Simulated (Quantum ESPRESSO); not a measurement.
# BaH2 (P6_3/mmc) in Quantum ESPRESSO: a series of runs

Aim: see how the results for BaH2 move with the level of theory and the settings. Levels: AM05, LDA. Tasks: dielectric tensor.

All numbers are computed with Quantum ESPRESSO 7.5; they aren't measurements. Logs are shortened: lines on timing, memory, paths and dates and some standing lists are left out, and cuts for length are marked.

## (1) The crystal as given

Symmetry: P6_3/mmc, No. 194, hexagonal system. The conventional cell has a = 4.462 Å, b = 4.462 Å, c = 6.055 Å, α = 90.00°, β = 90.00°, γ = 120.00°. Ba (site symmetry -6m2) is surrounded by 3 H at 2.58 Å. H (site symmetry -3m) is surrounded by 6 Ba at 2.99 Å and 8 H at 2.99 to 3.03 Å. Around H (site symmetry -6m2) lie 3 Ba at 2.58 Å.

The cell comes from a database or a generator and needn't be the stable form of this composition.

## (2) Dielectric tensor, AM05

The input, pw.in:

```
&CONTROL
  calculation = 'scf'
  prefix = 'pwscf'
  outdir = './tmp'
  pseudo_dir = './pseudo'
  tprnfor = .true.
  tstress = .true.
  disk_io = 'low'
/
&SYSTEM
  ibrav = 0
  celldm(1) = 8
  nat = 6
  ntyp = 2
  ecutwfc = 45
  ecutrho = 360
  nbnd = 19
  input_dft = 'XC-000I-000I-120L-135L-000I-000I'
  occupations = 'smearing'
  smearing = 'fd'
  degauss = 0.00367493
/
&ELECTRONS
  conv_thr = 1.2d-09
  electron_maxstep = 120
  mixing_beta = 0.5
/
ATOMIC_SPECIES
Ba   137.3270 ba_pbe_v1.uspp.F.UPF
H      1.0080 h_pbe_v1.4.uspp.F.UPF
CELL_PARAMETERS alat
  1.0540006637582   0.0000000000000   0.0000000000000
 -0.5270003318909   0.9127913504405   0.0000000000000
  0.0000000000000   0.0000000000000   1.4303555749470
ATOMIC_POSITIONS crystal
Ba     0.3333333333    0.6666666667    0.2500000000
Ba     0.6666666667    0.3333333333    0.7500000000
H      0.0000000000    0.0000000000    0.0000000000
H      0.0000000000    0.0000000000    0.5000000000
H      0.6666666667    0.3333333333    0.2500000000
H      0.3333333333    0.6666666667    0.7500000000
K_POINTS automatic
6 6 4 0 0 1
```

The input, scf2.in:

```
&CONTROL
  calculation = 'scf'
  prefix = 'pwscf'
  outdir = './tmp'
  pseudo_dir = './pseudo'
  tprnfor = .true.
  tstress = .true.
  disk_io = 'low'
/
&SYSTEM
  ibrav = 0
  celldm(1) = 8
  nat = 6
  ntyp = 2
  ecutwfc = 45
  ecutrho = 360
  nbnd = 19
  input_dft = 'XC-000I-000I-120L-135L-000I-000I'
  occupations = 'fixed'
/
&ELECTRONS
  conv_thr = 1d-13
  electron_maxstep = 120
  mixing_beta = 0.5
  startingpot = 'file'
  startingwfc = 'file'
/
ATOMIC_SPECIES
Ba   137.3270 ba_pbe_v1.uspp.F.UPF
H      1.0080 h_pbe_v1.4.uspp.F.UPF
CELL_PARAMETERS alat
  1.0540006637582   0.0000000000000   0.0000000000000
 -0.5270003318909   0.9127913504405   0.0000000000000
  0.0000000000000   0.0000000000000   1.4303555749470
ATOMIC_POSITIONS crystal
Ba     0.3333333333    0.6666666667    0.2500000000
Ba     0.6666666667    0.3333333333    0.7500000000
H      0.0000000000    0.0000000000    0.0000000000
H      0.0000000000    0.0000000000    0.5000000000
H      0.6666666667    0.3333333333    0.2500000000
H      0.3333333333    0.6666666667    0.7500000000
K_POINTS automatic
6 6 4 0 0 1
```

The input, ph.in:

```
dielectric of BaH2
&INPUTPH
  prefix = 'pwscf'
  outdir = './tmp'
  tr2_ph = 1d-18
  fildyn = 'dyn'
  niter_ph = 90
  alpha_mix(1) = 0.7
  epsil = .true.
  trans = .false.
  zeu = .true.
/
0.0000000000 0.0000000000 0.0000000000
```

Potentials or basis: GBRV 1.5 PBE.

The run is started by

```
$ OMP_NUM_THREADS=1 pw.x -in pw.in > pw.out
$ OMP_NUM_THREADS=1 pw.x -in scf2.in > scf2.out
$ OMP_NUM_THREADS=1 ph.x -in ph.in > ph.out
```

pw.out:

```text
This program is part of the open-source Quantum ESPRESSO suite
     for quantum simulation of materials; please cite
         "P. Giannozzi et al., J. Phys.:Condens. Matter 21 395502 (2009);
         "P. Giannozzi et al., J. Phys.:Condens. Matter 29 465901 (2017);
         "P. Giannozzi et al., J. Chem. Phys. 152 154105 (2020);
     in publications or presentations arising from this work. More details at

     IMPORTANT: XC functional enforced from input :
     Exchange-correlation= XC-000I-000I-120L-135L-000I-000I
                           (   0   0 120 135   0   0   0)
     Any further DFT definition will be discarded
     Please, verify this is what you really want

     Message from routine setup:
     using ibrav=0 with symmetry is DISCOURAGED, use correct ibrav instead

     G-vector sticks info
     --------------------
     sticks:   dense  smooth     PW     G-vecs:    dense   smooth      PW
     Sum        1765     877    253                81261    28753    4539

     Using Slab Decomposition

     bravais-lattice index     =            0
     lattice parameter (alat)  =       8.0000  a.u.
     unit-cell volume          =     704.5736 (a.u.)^3
     number of atoms/cell      =            6
     number of atomic types    =            2
     number of electrons       =        24.00
     number of Kohn-Sham states=           19
     kinetic-energy cutoff     =      45.0000  Ry
     charge density cutoff     =     360.0000  Ry
     scf convergence threshold =      1.2E-09
     mixing beta               =       0.5000
     number of iterations used =            8  plain     mixing
     Exchange-correlation= XC-000I-000I-120L-135L-000I-000I
                           (   0   0 120 135   0   0   0)

     celldm(1)=   8.000000  celldm(2)=   0.000000  celldm(3)=   0.000000
     celldm(4)=   0.000000  celldm(5)=   0.000000  celldm(6)=   0.000000

     crystal axes: (cart. coord. in units of alat)
               a(1) = (   1.054001   0.000000   0.000000 )
               a(2) = (  -0.527000   0.912791   0.000000 )
               a(3) = (   0.000000   0.000000   1.430356 )

     reciprocal axes: (cart. coord. in units 2 pi/alat)
               b(1) = (  0.948766  0.547770 -0.000000 )
               b(2) = (  0.000000  1.095541  0.000000 )
               b(3) = (  0.000000 -0.000000  0.699127 )

     PseudoPot. # 1 for Ba read from file:
     ba_pbe_v1.uspp.F.UPF
     Pseudo is Ultrasoft + core correction, Zval = 10.0
     Generated by new atomic code, or converted to UPF format
     Using radial grid of  907 points,  7 beta functions with:
                l(1) =   0
                l(2) =   0
                l(3) =   1
                l(4) =   1
                l(5) =   2
                l(6) =   2
                l(7) =   3
     Q(r) pseudized with  6 coefficients,  rinner =    1.700   1.700   1.700
                                                       1.700   1.700   1.700
[... 29 lines left out ...]
        k(    1) = (   0.0000000   0.0000000   0.0873909), wk =   0.0277778
        k(    2) = (   0.0000000   0.0000000   0.2621726), wk =   0.0277778
        k(    3) = (   0.0000000   0.1825901   0.0873909), wk =   0.1666667
        k(    4) = (   0.0000000   0.1825901   0.2621726), wk =   0.1666667
        k(    5) = (   0.0000000   0.3651802   0.0873909), wk =   0.1666667
        k(    6) = (   0.0000000   0.3651802   0.2621726), wk =   0.1666667
        k(    7) = (   0.0000000  -0.5477703   0.0873909), wk =   0.0833333
        k(    8) = (   0.0000000  -0.5477703   0.2621726), wk =   0.0833333
        k(    9) = (   0.1581277   0.2738852   0.0873909), wk =   0.1666667
        k(   10) = (   0.1581277   0.2738852   0.2621726), wk =   0.1666667
        k(   11) = (   0.1581277   0.4564753   0.0873909), wk =   0.3333333
        k(   12) = (   0.1581277   0.4564753   0.2621726), wk =   0.3333333
        k(   13) = (   0.3162553   0.5477703   0.0873909), wk =   0.0555556
        k(   14) = (   0.3162553   0.5477703   0.2621726), wk =   0.0555556

     Dense  grid:    81261 G-vectors     FFT dimensions: (  54,  54,  72)

     Smooth grid:    28753 G-vectors     FFT dimensions: (  40,  40,  50)

     WARNING: libxc functional with ID  120 depends
      on external parameters: check the user_guide of
      QE if you need to modify them or to check their
      default values.

     WARNING: libxc functional with ID  135 depends
      on external parameters: check the user_guide of
      QE if you need to modify them or to check their
      default values.

     Initial potential from superposition of free atoms

     starting charge      23.9700, renormalised to      24.0000

     negative rho (up, down):  1.885E-01 0.000E+00
     Starting wfcs are   30 randomized atomic wfcs

     Self-consistent Calculation

     iteration #  1     ecut=    45.00 Ry     beta= 0.50
     Davidson diagonalization with overlap
     ethr =  1.00E-02,  avg # of iterations =  2.9

     negative rho (up, down):  1.823E-01 0.000E+00
[... 58 lines left out ...]
     iteration #  8     ecut=    45.00 Ry     beta= 0.50
     Davidson diagonalization with overlap
     ethr =  6.43E-11,  avg # of iterations =  2.0

     negative rho (up, down):  1.752E-01 0.000E+00

     End of self-consistent calculation

          k = 0.0000 0.0000 0.0874 (  3559 PWs)   bands (ev):

   -20.7295 -20.5677  -6.5560  -5.7636  -5.7636  -5.5354  -5.5354  -5.5346
     2.1115   3.4005   5.7740   6.2845   8.9797   8.9797   9.8933   9.8933
    10.2990  10.2990  10.5978
[... 27 lines left out ...]
   -20.6436 -20.6050  -6.4383  -6.2925  -5.7938  -5.7618  -5.6521  -5.5878
     3.7872   4.1444   4.7577   4.9087   8.8970   9.3580   9.5491  10.2940
    10.7746  11.5016  11.6353

          k = 0.0000-0.5478 0.0874 (  3600 PWs)   bands (ev):

   -20.6426 -20.5896  -6.3854  -6.1133  -6.0563  -5.9277  -5.7375  -5.5562
     3.8274   4.0892   4.7005   4.8035   8.9731   9.8498  10.0498  10.7031
    12.2327  12.4437  12.6784

          k = 0.0000-0.5478 0.2622 (  3596 PWs)   bands (ev):

   -20.6269 -20.6049  -6.5109  -6.4025  -5.8234  -5.7455  -5.6697  -5.6068
     4.0032   4.0678   4.8812   4.9748   8.8121   8.8900   9.6329  10.8161
    11.3061  12.4545  12.7002

          k = 0.1581 0.2739 0.0874 (  3596 PWs)   bands (ev):
[... 31 lines left out ...]
   -20.6117 -20.6117  -6.4055  -6.4055  -6.0580  -5.8480  -5.5964  -5.5964
     4.5189   4.6051   4.7115   4.7115   8.0480   8.0480  10.3575  11.1306
    11.2527  11.2527  13.1383

     the Fermi energy is     7.1304 ev

!    total energy              =    -144.65168643 Ry
     estimated scf accuracy    <          1.5E-10 Ry
     smearing contrib. (-TS)   =      -0.00000000 Ry
     internal energy E=F+TS    =    -144.65168643 Ry

     The total energy is F=E-TS. E is the sum of the following terms:
     one-electron contribution =      -9.53674286 Ry
     hartree contribution      =      12.85338152 Ry
     xc contribution           =     -57.43980083 Ry
     ewald contribution        =     -90.52852426 Ry

     convergence has been achieved in   8 iterations

     negative rho (up, down):  1.752E-01 0.000E+00

     Forces acting on atoms (cartesian axes, Ry/au):

     atom    1 type  1   force =     0.00000000   -0.00000000    0.00000000
     atom    2 type  1   force =     0.00000000    0.00000000    0.00000000
     atom    3 type  2   force =     0.00000000    0.00000000    0.00000000
     atom    4 type  2   force =    -0.00000000   -0.00000000    0.00000000
     atom    5 type  2   force =     0.00000000   -0.00000000    0.00000000
     atom    6 type  2   force =     0.00000000    0.00000000    0.00000000

     Total force =     0.000000     Total SCF correction =     0.000000

     Computing stress (Cartesian axis) and pressure

     negative rho (up, down):  1.752E-01 0.000E+00
          total   stress  (Ry/bohr**3)                   (kbar)     P=      -13.55
  -0.00009327  -0.00000000   0.00000000          -13.72       -0.00        0.00
  -0.00000000  -0.00009327   0.00000000           -0.00      -13.72        0.00
   0.00000000   0.00000000  -0.00008982            0.00        0.00      -13.21

=------------------------------------------------------------------------------=
   JOB DONE.
=------------------------------------------------------------------------------=
```

scf2.out:

```text
This program is part of the open-source Quantum ESPRESSO suite
     for quantum simulation of materials; please cite
         "P. Giannozzi et al., J. Phys.:Condens. Matter 21 395502 (2009);
         "P. Giannozzi et al., J. Phys.:Condens. Matter 29 465901 (2017);
         "P. Giannozzi et al., J. Chem. Phys. 152 154105 (2020);
[... 272 lines left out ...]
  -0.00000000  -0.00009328  -0.00000000           -0.00      -13.72       -0.00
  -0.00000000   0.00000000  -0.00008981           -0.00        0.00      -13.21

=------------------------------------------------------------------------------=
   JOB DONE.
=------------------------------------------------------------------------------=
```

ph.out:

```text
This program is part of the open-source Quantum ESPRESSO suite
     for quantum simulation of materials; please cite
         "P. Giannozzi et al., J. Phys.:Condens. Matter 21 395502 (2009);
         "P. Giannozzi et al., J. Phys.:Condens. Matter 29 465901 (2017);
         "P. Giannozzi et al., J. Chem. Phys. 152 154105 (2020);
     in publications or presentations arising from this work. More details at

     WARNING: libxc functional with ID  120 depends
[... 246 lines left out ...]
      E*z (       -0.00000        0.00000       -1.14348 )

     INITIALIZATION:

     DIELECTRIC CONSTANT AND EFFECTIVE CHARGES:

      Additional routines

=------------------------------------------------------------------------------=
   JOB DONE.
=------------------------------------------------------------------------------=
```

Wall time 4.4 min (1 thread of Arm Neoverse V1, shared host); peak memory 0.56 GiB.

What came out:

```
Free energy                             : -1968.0865 eV
Pressure                                : -1.4 GPa
Electronic dielectric tensor (diagonal) : 5.42, 5.42, 4.78
Born charges (mean of the diagonal)     : Ba +2.29; H -1.16, -1.13 e
```

Electronic dielectric tensor:
```
5.42 0.00 0.00
0.00 5.42 0.00
0.00 0.00 4.78
```

Born effective charge tensors (e):
atom 1, Ba
```
2.40 0.00 0.00
0.00 2.40 0.00
0.00 0.00 2.06
```
atom 2, Ba
```
2.40 0.00 0.00
0.00 2.40 0.00
0.00 0.00 2.06
```
atom 3, H
```
-1.29  0.00  0.00
 0.00 -1.29  0.00
 0.00  0.00 -0.92
```
atom 4, H
```
-1.29  0.00  0.00
 0.00 -1.29  0.00
 0.00  0.00 -0.92
```
atom 5, H
```
-1.13  0.00  0.00
 0.00 -1.13  0.00
 0.00  0.00 -1.14
```
atom 6, H
```
-1.13  0.00  0.00
 0.00 -1.13  0.00
 0.00  0.00 -1.14
```

Caveat: the potentials were made for another functional, which shifts forces and pressure.

[end of part 1 of 4]
